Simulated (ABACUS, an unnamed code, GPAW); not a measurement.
One calculation of NiI2, 3 ways

```xyz
3
Lattice="1.9460 1.1235 6.5447 -1.9460 1.1235 6.5447 0.0000 -2.2470 6.5447" Properties=species:S:1:pos:R:3 pbc="T T T"
I     0.0046    0.0393   14.6766
I    -0.0261    0.0013    4.9044
Ni   -0.0388    0.0069   -0.0147
```

Atoms were shifted at random by some hundredths of an Å from the given cell, which wasn't relaxed again for these runs.

Alike in all runs: task single point; functional PBEsol; k mesh 8 × 8 × 8; occupations fermi-dirac, width 0.05 eV; collinear spin, ferromagnetic start; no spin-orbit coupling. A missing gap at this level doesn't show that the real crystal is a metal. Pressure is positive in compression and, in plane waves, holds the error of the finite cutoff.

| program and potentials | plane-wave cutoff (eV) | notes | band gap (eV) | pressure (GPa) | net moment per atom (μB) | largest force (eV/Å) |
| --- | --- | --- | --- | --- | --- | --- |
| unnamed code, all-electron LAPW, scalar-relativistic | - | - | no gap | -3.07 | 0.64 | 0.922 |
| GPAW, PAW data sets generated for this functional | 600 | 10 valence electrons an atom on average; this data set often lies off other programs | no gap | -2.76 | 0.64 | 0.886 |
| ABACUS, PseudoDojo NC SR 0.4.1 PBEsol standard, plane waves | 1333 | 10.67 valence electrons an atom on average | ? | ? | ? | ? |

Q: Estimate from the other rows what the run with ABACUS, PseudoDojo NC SR 0.4.1 PBEsol standard, plane waves gave.

A: No band gap; pressure -2.99 GPa; net moment per atom 0.64 μB; largest force 0.907 eV/Å. The other rows, which needn't bracket it: pressure -3.07 to -2.76; net moment per atom 0.64; largest force 0.886 to 0.922.

Wall times with 3 atoms in the input: PBEsol single point in the unnamed code, 3.3 min on 4 threads of AMD EPYC 7R13 (Zen 3). The times give a sense of scale. The hosts were shared, so the times are rough. The unnamed code was a development build.
